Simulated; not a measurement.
# TaN: LDA, GGA and meta-GGA on one cell

Aim: hold the geometry of TaN and change the functional (LDA, PBEsol, r²SCAN), with LAPW and PAW, to see how pressure and electronic structure move. Some runs scale the volume too.

Computed with an electronic-structure code (DFT, scalar-relativistic, functionals as named in each step, unless a step's input says otherwise).

## (1) Starting point

It takes space group Fm-3m (No. 225, cubic). The conventional cell has a = 4.358 Å, b = 4.358 Å, c = 4.358 Å, α = 90.00°, β = 90.00°, γ = 90.00°. Around Ta (site symmetry m-3m) lie 6 N at 2.18 Å. Around N (site symmetry m-3m) lie 6 Ta at 2.18 Å.

Coordinates:

```xyz
2
Lattice="0.0000 2.1790 2.1790 2.1790 0.0000 2.1790 2.1790 2.1790 0.0000" Properties=species:S:1:pos:R:3 pbc="T T T"
Ta    2.1790    2.1790    2.1790
N     0.0000    0.0000    0.0000
```

Atoms are numbered in the order of the input: Ta1, N2.

## (2) LDA, LAPW

input.yaml reads:

```yaml
crystal:
  lattice:
    - [0.0, 2.179, 2.179]
    - [2.179, 0.0, 2.179]
    - [2.179, 2.179, 0.0]
  atoms:
    - { symbol: Ta, position: [0.5, 0.5, 0.5] }
    - { symbol: "N", position: [0.0, 0.0, 0.0] }
kpoints:
  mp_grid: { grid: [9, 9, 9] }
  band_path:
    path:
      - [0.0, 0.0, 0.0]
      - [0.5, 0.0, 0.5]
      - [0.625, 0.25, 0.625]
      - [0.375, 0.375, 0.75]
      - [0.0, 0.0, 0.0]
      - [0.5, 0.5, 0.5]
      - [0.5, 0.25, 0.75]
      - [0.5, 0.0, 0.5]
    npoints: 5
scf:
  occupations: { method: fermi_dirac, width: 0.02 }
hamiltonian:
  xc: lda
  pseudopotentials: { kind: all_electron, lapw: { basis_error: 0.0005 } }
output:
  forces: true
  stress: true
  eigenvalues: true
```

Output, cut to the lines that bear on the results:

```text
LAPW: plane waves up to 10.203 Å⁻¹, error target 5.0e-4 eV per atom; small_component_spin mean_spin; N in spheres of 0.923 Å, 7 of its electrons in bands, Dirac shells []; Ta in spheres of 1.256 Å, 45 of its electrons in bands, Dirac shells []
[...]
Pseudopotentials: kind: all_electron
Pseudopotential: Ta, LAPW, valence charge 45, Koelling and Harmon's equation, gaussian nucleus
Pseudopotential: N, LAPW, valence charge 7, Koelling and Harmon's equation, gaussian nucleus
Functional definition: SPW92
[...]
Crystal: 2 atoms, lattice volume = 20.692 Å³
Basis set: ecut = 396.6028174616444 eV, 339 PW (Γ), exchange–correlation at level 2
Bands: 32, of which v1, the nominal top of the filled ones, is band 26 counted from 1 (25 counted from 0)
Symmetry: 48 space group operations
Space group: Fm-3m (ITA 225), of the structure as read, at distance tolerance 2.7e-5 Å
k-points: 35 of 729
[...]
SCF iter   1: F=—  HF=-425803.704143 eV  |F-HF|=—  |Δ(HF+E_count)|=         —  Δρ=1.29e-1  dr2=4.13e0  ethr=7.94e-3  ⟨swp⟩=2.0  Hψ=7064  notcnv=0
[...]
the basis was enlarged: its passes take 275.4 KiB over the memory plan, 1 of 1 planned eigensolver slots
[...]
SCF iter   8: F=-425801.908373 eV  HF=-425801.908373 eV  |F-HF|=1.05e-9  |Δ(HF+E_count)|=   2.91e-9  Δρ=1.90e-6  dr2=2.54e-10  ethr=3.70e-11  ⟨swp⟩=2.9  Hψ=3418  notcnv=0
[...]
NSCF: frozen V_eff on 36 k-points
SCF converged after 8 iterations
Free energy (F): -425801.908373 eV
[...]
E sigma→0 (E₀):  -425801.907803 eV
Entropy (-TS):   -0.001141 eV (-0.570 meV/atom)
Fermi energy:    27.266984 eV
[...]
--- Forces (eV/Å), atoms counted from 1 ---
  atom   1  Ta    -0.00000000    -0.00000000    -0.00000000
  atom   2  N      0.00000000    -0.00000000     0.00000000
[...]
--- Stress (GPa, compression-positive) ---
       -2.641221      -0.000000       0.000000
       -0.000000      -2.641221       0.000000
        0.000000       0.000000      -2.641221
  P = ⅓ Tr σ = -2.6412 GPa (-26.412 kbar)
--- Band table (eV; the first three rows and the last of 35) ---
[...]
```

It took 14 s on 1 thread, shared host.

In short: pressure -2.64 GPa; no gap.

## (3) LDA, PAW

input.yaml: that of step 2 with these lines changed.

```diff
@@ -25,3 +25,3 @@
   xc: lda
-  pseudopotentials: { kind: all_electron, lapw: { basis_error: 0.0005 } }
+  pseudopotentials: { kind: paw }
 output:
@@ -30 +30,2 @@
   eigenvalues: true
+  efg: { contact_densities: true }
```

Output, cut to the lines that bear on the results:

```text
Ta: output.efg is read without spin–orbit coupling, which moves field gradients at and beside such atoms by some per cent and up to a factor of two; PAW files take it under magnetization.noncollinear and magnetization.spin_orbit
[...]
Pseudopotentials: kind: paw
Pseudopotential: Ta, paw, valence charge 13, recommended cutoff 420 eV (normal)
Pseudopotential: N, paw, valence charge 5, recommended cutoff 420 eV (normal)
[... 1 set-up line as earlier in the session ...]
[...]
Crystal: 2 atoms, lattice volume = 20.692 Å³
Basis set: ecut = 420 eV, 411 PW (Γ)
Bands: 13, of which v1, the nominal top of the filled ones, is band 9 counted from 1 (8 counted from 0)
[... 2 set-up lines as earlier in the session ...]
k-points: 35 of 729
[...]
  atom   1  Ta     0.00000000     0.00000000     0.00000000
  atom   2  N     -0.00000000     0.00000000    -0.00000000
[...]
--- Stress (GPa, compression-positive) ---
       -2.578134       0.000000      -0.000000
        0.000000      -2.578134       0.000000
       -0.000000       0.000000      -2.578134
  P = ⅓ Tr σ = -2.5781 GPa (-25.781 kbar)
--- PAW observables at the nuclei: V_zz in 10²¹ V/m², potentials from the cell's mean, atoms counted from 1 ---
  atom   1  Ta V_zz =    -0.000000   η = 0.0000   by run symmetry: forbidden
            electrostatic potential = -14502.568283 V   contact ρ = 8123612.914180 e/Å³
  atom   2  N  V_zz =    -0.000000   η = 0.0000   by run symmetry: forbidden
            electrostatic potential = -530.772351 V   contact ρ = 1389.937379 e/Å³
--- Band table (eV; the first three rows and the last of 35) ---
  k-point 0: bands = ["-47.4171", "-13.6510", "-13.6510", "-13.6510", "3.1192", "18.1059", "18.1059", "18.1059", "19.7599", "19.7599", "19.7599", "21.9783", "21.9783", "23.8651", "31.2343", "46.7057", "46.7057"]
[...]
```

Run time: 3.7 s. Hardware: 1 thread, shared host.

Read from it: pressure -2.58 GPa; no gap.

## (4) LDA, LAPW, volume × 0.96

input.yaml reads:

```yaml
crystal:
  lattice:
    - [0.0, 2.149550444, 2.149550444]
    - [2.149550444, 0.0, 2.149550444]
    - [2.149550444, 2.149550444, 0.0]
  atoms:
    - { symbol: Ta, position: [0.5, 0.5, 0.5] }
    - { symbol: "N", position: [0.0, 0.0, 0.0] }
kpoints:
  mp_grid: { grid: [9, 9, 9] }
scf:
  occupations: { method: fermi_dirac, width: 0.02 }
hamiltonian:
  xc: lda
  pseudopotentials: { kind: all_electron, lapw: { basis_error: 0.0005 } }
output:
  forces: true
  stress: true
  eigenvalues: true
```

Output, cut to the lines that bear on the results:

```text
LAPW: plane waves up to 10.360 Å⁻¹, error target 5.0e-4 eV per atom; small_component_spin mean_spin; N in spheres of 0.909 Å, 7 of its electrons in bands, Dirac shells []; Ta in spheres of 1.241 Å, 45 of its electrons in bands, Dirac shells []
[...]
[... 4 set-up lines as earlier in the session ...]
[...]
Crystal: 2 atoms, lattice volume = 19.864 Å³
Basis set: ecut = 408.922258030713 eV, 339 PW (Γ), exchange–correlation at level 2
Bands: 32, of which v1, the nominal top of the filled ones, is band 26 counted from 1 (25 counted from 0)
[... 2 set-up lines as earlier in the session ...]
k-points: 35 of 729
[...]
SCF iter   1: F=—  HF=-425803.710876 eV  |F-HF|=—  |Δ(HF+E_count)|=         —  Δρ=1.34e-1  dr2=4.16e0  ethr=8.00e-3  ⟨swp⟩=2.0  Hψ=7077  notcnv=0
[...]
the basis was enlarged: its passes take 275.4 KiB over the memory plan, 1 of 1 planned eigensolver slots
[...]
SCF iter   8: F=-425801.881817 eV  HF=-425801.881817 eV  |F-HF|=1.75e-10  |Δ(HF+E_count)|=   2.79e-9  Δρ=1.72e-6  dr2=1.80e-10  ethr=3.31e-11  ⟨swp⟩=2.9  Hψ=3397  notcnv=0
[...]
SCF converged after 8 iterations
Free energy (F): -425801.881817 eV
[...]
E sigma→0 (E₀):  -425801.881287 eV
Entropy (-TS):   -0.001061 eV (-0.530 meV/atom)
Fermi energy:    28.475160 eV
[...]
--- Forces (eV/Å), atoms counted from 1 ---
  atom   1  Ta    -0.00000000     0.00000000     0.00000000
  atom   2  N      0.00000000    -0.00000000     0.00000000
[...]
--- Stress (GPa, compression-positive) ---
       13.508760      -0.000000      -0.000000
       -0.000000      13.508760       0.000000
       -0.000000       0.000000      13.508760
  P = ⅓ Tr σ = 13.5088 GPa (135.088 kbar)
--- Band table (eV; the first three rows and the last of 35) ---
[...]
```

Wall time 17 s (1 thread, shared host).

This run gives: pressure 13.51 GPa; no gap.

## (5) LDA, PAW, volume × 0.96

input.yaml: that of step 4 with these lines changed.

```diff
@@ -14,3 +14,3 @@
   xc: lda
-  pseudopotentials: { kind: all_electron, lapw: { basis_error: 0.0005 } }
+  pseudopotentials: { kind: paw }
 output:
@@ -19 +19,2 @@
   eigenvalues: true
+  efg: { contact_densities: true }
```

Output, cut to the lines that bear on the results:

```text
Ta: output.efg is read without spin–orbit coupling, which moves field gradients at and beside such atoms by some per cent and up to a factor of two; PAW files take it under magnetization.noncollinear and magnetization.spin_orbit
[...]
[... 4 set-up lines as earlier in the session ...]
[...]
Crystal: 2 atoms, lattice volume = 19.864 Å³
Basis set: ecut = 420 eV, 387 PW (Γ)
Bands: 13, of which v1, the nominal top of the filled ones, is band 9 counted from 1 (8 counted from 0)
[... 2 set-up lines as earlier in the session ...]
k-points: 35 of 729
[...]
  atom   1  Ta     0.00000000    -0.00000000    -0.00000000
  atom   2  N     -0.00000000    -0.00000000     0.00000000
[...]
--- Stress (GPa, compression-positive) ---
       13.741102       0.000000      -0.000000
       -0.000000      13.741102       0.000000
        0.000000       0.000000      13.741102
  P = ⅓ Tr σ = 13.7411 GPa (137.411 kbar)
--- PAW observables at the nuclei: V_zz in 10²¹ V/m², potentials from the cell's mean, atoms counted from 1 ---
  atom   1  Ta V_zz =    +0.000000   η = 0.0000   by run symmetry: forbidden
            electrostatic potential = -14504.020713 V   contact ρ = 8123620.745139 e/Å³
  atom   2  N  V_zz =    -0.000000   η = 0.0000   by run symmetry: forbidden
            electrostatic potential = -532.045100 V   contact ρ = 1389.831111 e/Å³
--- Band table (eV; the first three rows and the last of 35) ---
  k-point 0: bands = ["-46.3684", "-12.5867", "-12.5867", "-12.5867", "3.7735", "18.9809", "18.9809", "18.9809", "20.6287", "20.6287", "20.6287", "22.9786", "22.9786", "25.2272", "32.2218", "48.5202", "48.5202"]
[...]
```

It took 2.5 s on 1 thread, shared host.

This run gives: pressure 13.74 GPa; no gap.

## (6) PBEsol, LAPW

input.yaml reads:

```yaml
crystal:
  lattice:
    - [0.0, 2.179, 2.179]
    - [2.179, 0.0, 2.179]
    - [2.179, 2.179, 0.0]
  atoms:
    - { symbol: Ta, position: [0.5, 0.5, 0.5] }
    - { symbol: "N", position: [0.0, 0.0, 0.0] }
kpoints:
  mp_grid: { grid: [9, 9, 9] }
  band_path:
    path:
      - [0.0, 0.0, 0.0]
      - [0.5, 0.0, 0.5]
      - [0.625, 0.25, 0.625]
      - [0.375, 0.375, 0.75]
      - [0.0, 0.0, 0.0]
      - [0.5, 0.5, 0.5]
      - [0.5, 0.25, 0.75]
      - [0.5, 0.0, 0.5]
    npoints: 5
scf:
  occupations: { method: fermi_dirac, width: 0.02 }
hamiltonian:
  xc: pbesol
  pseudopotentials: { kind: all_electron, lapw: { basis_error: 0.0005 } }
output:
  forces: true
  stress: true
  eigenvalues: true
```

Output, cut to the lines that bear on the results:

```text
LAPW: plane waves up to 10.203 Å⁻¹, error target 5.0e-4 eV per atom; small_component_spin mean_spin; N in spheres of 0.923 Å, 7 of its electrons in bands, Dirac shells []; Ta in spheres of 1.256 Å, 43 of its electrons in bands, Dirac shells []
[...]
[... 1 set-up line as earlier in the session ...]
Pseudopotential: Ta, LAPW, valence charge 43, Koelling and Harmon's equation, gaussian nucleus
[... 1 set-up line as earlier in the session ...]
Functional definition: PBEsol
[...]
Crystal: 2 atoms, lattice volume = 20.692 Å³
Basis set: ecut = 396.58928004696634 eV, 339 PW (Γ), exchange–correlation at level 2
Bands: 30, of which v1, the nominal top of the filled ones, is band 25 counted from 1 (24 counted from 0)
[... 2 set-up lines as earlier in the session ...]
k-points: 35 of 729
[...]
the basis was enlarged: its passes take 577.9 KiB over the memory plan, 1 of 1 planned eigensolver slots
[...]
SCF iter   8: F=-425930.064418 eV  HF=-425930.064418 eV  |F-HF|=2.33e-10  |Δ(HF+E_count)|=   1.07e-7  Δρ=1.81e-6  dr2=3.09e-10  ethr=7.63e-11  ⟨swp⟩=2.5  Hψ=3186  notcnv=0
[...]
NSCF: frozen V_eff on 36 k-points
SCF converged after 8 iterations
Free energy (F): -425930.064418 eV
[...]
E sigma→0 (E₀):  -425930.063883 eV
Entropy (-TS):   -0.001069 eV (-0.535 meV/atom)
Fermi energy:    27.493612 eV
[...]
--- Forces (eV/Å), atoms counted from 1 ---
  atom   1  Ta    -0.00000000     0.00000000     0.00000000
  atom   2  N      0.00000000    -0.00000000     0.00000000
[...]
--- Stress (GPa, compression-positive) ---
        4.304705      -0.000000       0.000000
       -0.000000       4.304705       0.000000
        0.000000       0.000000       4.304705
  P = ⅓ Tr σ = 4.3047 GPa (43.047 kbar)
--- Band table (eV; the first three rows and the last of 35) ---
[...]
```

It took 14 s on 1 thread, shared host.

In short: pressure 4.30 GPa; no gap.

## (7) PBEsol, PAW

input.yaml: that of step 6 with these lines changed.

```diff
@@ -25,3 +25,3 @@
   xc: pbesol
-  pseudopotentials: { kind: all_electron, lapw: { basis_error: 0.0005 } }
+  pseudopotentials: { kind: paw }
 output:
@@ -30 +30,2 @@
   eigenvalues: true
+  efg: { contact_densities: true }
```

Output, cut to the lines that bear on the results:

```text
Ta: output.efg is read without spin–orbit coupling, which moves field gradients at and beside such atoms by some per cent and up to a factor of two; PAW files take it under magnetization.noncollinear and magnetization.spin_orbit
[...]
[... 4 set-up lines as earlier in the session ...]
[...]
Crystal: 2 atoms, lattice volume = 20.692 Å³
Basis set: ecut = 420 eV, 411 PW (Γ), exchange–correlation on 48×48×48 points (8 copies of the dense FFT grid, shifted against one another)
Bands: 13, of which v1, the nominal top of the filled ones, is band 9 counted from 1 (8 counted from 0)
[... 2 set-up lines as earlier in the session ...]
k-points: 35 of 729
[...]
  atom   1  Ta     0.00000000    -0.00000000     0.00000000
  atom   2  N     -0.00000000     0.00000000     0.00000000
[...]
--- Stress (GPa, compression-positive) ---
        4.338698      -0.000000       0.000000
        0.000000       4.338698      -0.000000
        0.000000      -0.000000       4.338698
  P = ⅓ Tr σ = 4.3387 GPa (43.387 kbar)
--- PAW observables at the nuclei: V_zz in 10²¹ V/m², potentials from the cell's mean, atoms counted from 1 ---
  atom   1  Ta V_zz =    +0.000000   η = 0.0000   by run symmetry: forbidden
            electrostatic potential = -14502.463160 V   contact ρ = 8144101.961567 e/Å³
  atom   2  N  V_zz =    -0.000000   η = 0.0000   by run symmetry: forbidden
            electrostatic potential = -530.526374 V   contact ρ = 1403.564205 e/Å³
--- Band table (eV; the first three rows and the last of 35) ---
  k-point 0: bands = ["-47.1924", "-13.4326", "-13.4326", "-13.4326", "3.1642", "18.3010", "18.3010", "18.3010", "19.9758", "19.9758", "19.9758", "22.2201", "22.2201", "23.9350", "31.3134", "46.8083", "46.8083"]
[...]
```

Wall time 3.3 s (1 thread, shared host).

In short: pressure 4.34 GPa; no gap.

## (8) PBEsol, LAPW, volume × 1.04

input.yaml reads:

```yaml
crystal:
  lattice:
    - [0.0, 2.2076743409, 2.2076743409]
    - [2.2076743409, 0.0, 2.2076743409]
    - [2.2076743409, 2.2076743409, 0.0]
  atoms:
    - { symbol: Ta, position: [0.5, 0.5, 0.5] }
    - { symbol: "N", position: [0.0, 0.0, 0.0] }
kpoints:
  mp_grid: { grid: [9, 9, 9] }
scf:
  occupations: { method: fermi_dirac, width: 0.02 }
hamiltonian:
  xc: pbesol
  pseudopotentials: { kind: all_electron, lapw: { basis_error: 0.0005 } }
output:
  forces: true
  stress: true
  eigenvalues: true
```

Output, cut to the lines that bear on the results:

```text
LAPW: plane waves up to 10.053 Å⁻¹, error target 5.0e-4 eV per atom; small_component_spin mean_spin; N in spheres of 0.937 Å, 7 of its electrons in bands, Dirac shells []; Ta in spheres of 1.271 Å, 43 of its electrons in bands, Dirac shells []
[...]
[... 4 set-up lines as earlier in the session ...]
[...]
Crystal: 2 atoms, lattice volume = 21.520 Å³
Basis set: ecut = 385.08252972132584 eV, 339 PW (Γ), exchange–correlation at level 2
Bands: 30, of which v1, the nominal top of the filled ones, is band 25 counted from 1 (24 counted from 0)
[... 1 set-up line as earlier in the session ...]
Space group: Fm-3m (ITA 225), of the structure as read, at distance tolerance 2.8e-5 Å
k-points: 35 of 729
[...]
SCF iter   1: F=—  HF=-425931.707533 eV  |F-HF|=—  |Δ(HF+E_count)|=         —  Δρ=1.21e-1  dr2=3.87e0  ethr=7.75e-3  ⟨swp⟩=2.0  Hψ=6679  notcnv=0
[...]
the basis was enlarged: its passes take 1.4 MiB over the memory plan, 1 of 1 planned eigensolver slots
[...]
SCF iter   8: F=-425930.050701 eV  HF=-425930.050701 eV  |F-HF|=9.90e-10  |Δ(HF+E_count)|=   1.33e-7  Δρ=1.83e-6  dr2=3.09e-10  ethr=8.91e-11  ⟨swp⟩=2.7  Hψ=3202  notcnv=0
[...]
SCF converged after 8 iterations
Free energy (F): -425930.050701 eV
[...]
E sigma→0 (E₀):  -425930.050124 eV
Entropy (-TS):   -0.001154 eV (-0.577 meV/atom)
Fermi energy:    26.367024 eV
[...]
--- Forces (eV/Å), atoms counted from 1 ---
  atom   1  Ta    -0.00000000     0.00000000    -0.00000000
  atom   2  N     -0.00000000     0.00000000    -0.00000000
[...]
--- Stress (GPa, compression-positive) ---
       -9.134852      -0.000000       0.000000
       -0.000000      -9.134852      -0.000000
        0.000000      -0.000000      -9.134852
  P = ⅓ Tr σ = -9.1349 GPa (-91.349 kbar)
--- Band table (eV; the first three rows and the last of 35) ---
[...]
```

Wall time 11 s (1 thread, shared host).

In short: pressure -9.13 GPa; no gap.

## (9) PBEsol, PAW, volume × 1.04

input.yaml: that of step 8 with these lines changed.

```diff
@@ -14,3 +14,3 @@
   xc: pbesol
-  pseudopotentials: { kind: all_electron, lapw: { basis_error: 0.0005 } }
+  pseudopotentials: { kind: paw }
 output:
@@ -19 +19,2 @@
   eigenvalues: true
+  efg: { contact_densities: true }
```

Output, cut to the lines that bear on the results:

```text
Ta: output.efg is read without spin–orbit coupling, which moves field gradients at and beside such atoms by some per cent and up to a factor of two; PAW files take it under magnetization.noncollinear and magnetization.spin_orbit
[...]
[... 4 set-up lines as earlier in the session ...]
[...]
Crystal: 2 atoms, lattice volume = 21.520 Å³
Basis set: ecut = 420 eV, 411 PW (Γ), exchange–correlation on 48×48×48 points (8 copies of the dense FFT grid, shifted against one another)
Bands: 13, of which v1, the nominal top of the filled ones, is band 9 counted from 1 (8 counted from 0)
[... 2 set-up lines as earlier in the session ...]
k-points: 35 of 729
[...]
  atom   1  Ta     0.00000000    -0.00000000     0.00000000
  atom   2  N     -0.00000000     0.00000000    -0.00000000
[...]
--- Stress (GPa, compression-positive) ---
       -9.204571      -0.000000       0.000000
       -0.000000      -9.204571       0.000000
        0.000000       0.000000      -9.204571
  P = ⅓ Tr σ = -9.2046 GPa (-92.046 kbar)
--- PAW observables at the nuclei: V_zz in 10²¹ V/m², potentials from the cell's mean, atoms counted from 1 ---
  atom   1  Ta V_zz =    +0.000000   η = 0.0000   by run symmetry: forbidden
            electrostatic potential = -14501.119928 V   contact ρ = 8144094.924369 e/Å³
  atom   2  N  V_zz =    +0.000000   η = 0.0000   by run symmetry: forbidden
            electrostatic potential = -529.353654 V   contact ρ = 1403.702530 e/Å³
--- Band table (eV; the first three rows and the last of 35) ---
  k-point 0: bands = ["-48.1774", "-14.4284", "-14.4284", "-14.4284", "2.5642", "17.4916", "17.4916", "17.4916", "19.1646", "19.1646", "19.1646", "21.2887", "21.2887", "22.6748", "30.3897", "45.1226", "45.1226"]
[...]
```

Wall time 3.1 s (1 thread, shared host).

Result: pressure -9.20 GPa; no gap.

## (10) r²SCAN, LAPW

input.yaml reads:

```yaml
crystal:
  lattice:
    - [0.0, 2.179, 2.179]
    - [2.179, 0.0, 2.179]
    - [2.179, 2.179, 0.0]
  atoms:
    - { symbol: Ta, position: [0.5, 0.5, 0.5] }
    - { symbol: "N", position: [0.0, 0.0, 0.0] }
kpoints:
  mp_grid: { grid: [9, 9, 9] }
  band_path:
    path:
      - [0.0, 0.0, 0.0]
      - [0.5, 0.0, 0.5]
      - [0.625, 0.25, 0.625]
      - [0.375, 0.375, 0.75]
      - [0.0, 0.0, 0.0]
      - [0.5, 0.5, 0.5]
      - [0.5, 0.25, 0.75]
      - [0.5, 0.0, 0.5]
    npoints: 5
scf:
  occupations: { method: fermi_dirac, width: 0.02 }
hamiltonian:
  xc: r2scan
  pseudopotentials: { kind: all_electron, lapw: { basis_error: 0.0005 } }
output:
  forces: true
  stress: true
  eigenvalues: true
```

Output, cut to the lines that bear on the results:

```text
LAPW: plane waves up to 10.205 Å⁻¹, error target 5.0e-4 eV per atom; small_component_spin mean_spin; N in spheres of 0.923 Å, 7 of its electrons in bands, Dirac shells []; Ta in spheres of 1.256 Å, 43 of its electrons in bands, Dirac shells []
[...]
[... 3 set-up lines as earlier in the session ...]
Functional definition: r2SCAN
[...]
Crystal: 2 atoms, lattice volume = 20.692 Å³
Basis set: ecut = 396.7743031515882 eV, 339 PW (Γ), exchange–correlation at level 3
Bands: 30, of which v1, the nominal top of the filled ones, is band 25 counted from 1 (24 counted from 0)
[... 2 set-up lines as earlier in the session ...]
k-points: 35 of 729
[...]
the basis was enlarged: its passes take 8.0 MiB over the memory plan, 1 of 1 planned eigensolver slots
[...]
SCF iter   9: F=-426108.471458 eV  HF=-426108.471458 eV  |F-HF|=2.10e-9  |Δ(HF+E_count)|=   1.30e-7  Δρ=2.04e-6  dr2=5.37e-10  dr2_τ=7.15e-9  ethr=8.07e-11  ⟨swp⟩=3.0  Hψ=3431  notcnv=0
[...]
NSCF: frozen V_eff on 36 k-points
SCF converged after 9 iterations
Free energy (F): -426108.471458 eV
[...]
E sigma→0 (E₀):  -426108.470937 eV
Entropy (-TS):   -0.001041 eV (-0.520 meV/atom)
Fermi energy:    27.731542 eV
[...]
--- Forces (eV/Å), atoms counted from 1 ---
  atom   1  Ta    -0.00000000     0.00000000     0.00000000
  atom   2  N      0.00000000    -0.00000000     0.00000000
[...]
--- Stress (GPa, compression-positive) ---
        9.638949       0.000000       0.000000
        0.000000       9.638949       0.000000
        0.000000       0.000000       9.638949
  P = ⅓ Tr σ = 9.6389 GPa (96.389 kbar)
--- Band table (eV; the first three rows and the last of 35) ---
[...]
```

Wall time 22 s (1 thread, shared host).

Result: pressure 9.64 GPa; no gap.

(Continued in part 2 of 2.)
